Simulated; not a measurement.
**17O NMR of the central transition in Na₆S₂ClO₈F**

Cell: a COD entry, its atoms then relaxed with PBE in this cell.

Space group Fm-3m (No. 225); a = 10.0800 Å.

| site | Wyckoff | site symmetry | x | y | z |
| --- | --- | --- | --- | --- | --- |
| Na | 24e | 4m.m | 0.2234 | 0.5000 | 0.5000 |
| S | 8c | -43m | 0.2500 | 0.2500 | 0.2500 |
| Cl | 4b | m-3m | 0.5000 | 0.5000 | 0.5000 |
| O | 32f | .3m | 0.1643 | 0.1643 | 0.1643 |
| F | 4a | m-3m | 0.0000 | 0.0000 | 0.0000 |

One atom of each set is listed; the run and its k-mesh use a cell of 18 atoms with edges of 7.13, 7.13, 7.13 Å.

All values are calculated (DFT, PBE, plane waves and PAW, scalar-relativistic, 420 eV cutoff, Γ-centred 4×4×4 k-points, Fermi–Dirac smearing 0.02 eV), not measured.

17O has I = 5/2 and Q = -25.58 mb (Pyykkö 2018); at 7.05 T its Larmor frequency is ν₀ = 40.7 MHz. Only the quadrupole interaction is simulated: positions count from each site's isotropic chemical shift, and J coupling is left out, as are shift anisotropy and dipolar coupling, which fast spinning averages.

Q: Simulate the second-order pattern (fast magic-angle spinning, Gaussian broadening 1 kHz) of site O (1 S at 1.50 Å; also 3 Na at 2.42 Å).

A: The calculation gives C_Q = -8.39 MHz and η = 0.00, so ν_Q = 1.26 MHz and the centre of gravity lies at -255 ppm (-10.4 kHz).

```json
{"offset (kHz)": "-26.97", "height": "0"}
{"offset (kHz)": "-26.17", "height": "1"}
{"offset (kHz)": "-25.38", "height": "4"}
{"offset (kHz)": "-24.58", "height": "5"}
{"offset (kHz)": "-23.79", "height": "5"}
{"offset (kHz)": "-23.00", "height": "5"}
{"offset (kHz)": "-22.20", "height": "5"}
{"offset (kHz)": "-21.41", "height": "5"}
{"offset (kHz)": "-20.61", "height": "6"}
{"offset (kHz)": "-19.82", "height": "6"}
{"offset (kHz)": "-19.03", "height": "6"}
{"offset (kHz)": "-18.23", "height": "6"}
{"offset (kHz)": "-17.44", "height": "8"}
{"offset (kHz)": "-16.64", "height": "36"}
{"offset (kHz)": "-15.85", "height": "79"}
{"offset (kHz)": "-15.06", "height": "59"}
{"offset (kHz)": "-14.26", "height": "46"}
{"offset (kHz)": "-13.47", "height": "41"}
{"offset (kHz)": "-12.67", "height": "38"}
{"offset (kHz)": "-11.88", "height": "37"}
{"offset (kHz)": "-11.08", "height": "36"}
{"offset (kHz)": "-10.29", "height": "36"}
{"offset (kHz)": "-9.50", "height": "36"}
{"offset (kHz)": "-8.70", "height": "38"}
{"offset (kHz)": "-7.91", "height": "40"}
{"offset (kHz)": "-7.11", "height": "43"}
{"offset (kHz)": "-6.32", "height": "47"}
{"offset (kHz)": "-5.53", "height": "56"}
{"offset (kHz)": "-4.73", "height": "78"}
{"offset (kHz)": "-3.94", "height": "100"}
{"offset (kHz)": "-3.14", "height": "29"}
{"offset (kHz)": "-2.35", "height": "1"}
```

An axis of threefold or higher order runs through O, so V_zz lies along it and η is zero.

The run behind this (18 atoms in its input) took 28 s (wall time) on one thread of Arm Neoverse V2. Command: `dft run input.yaml --threads 1 --pin off --max-ram 2560MiB --backend cpu --events-out ev --progress --plain --runs-dir out`. The host was shared with other jobs. The program was a development build.
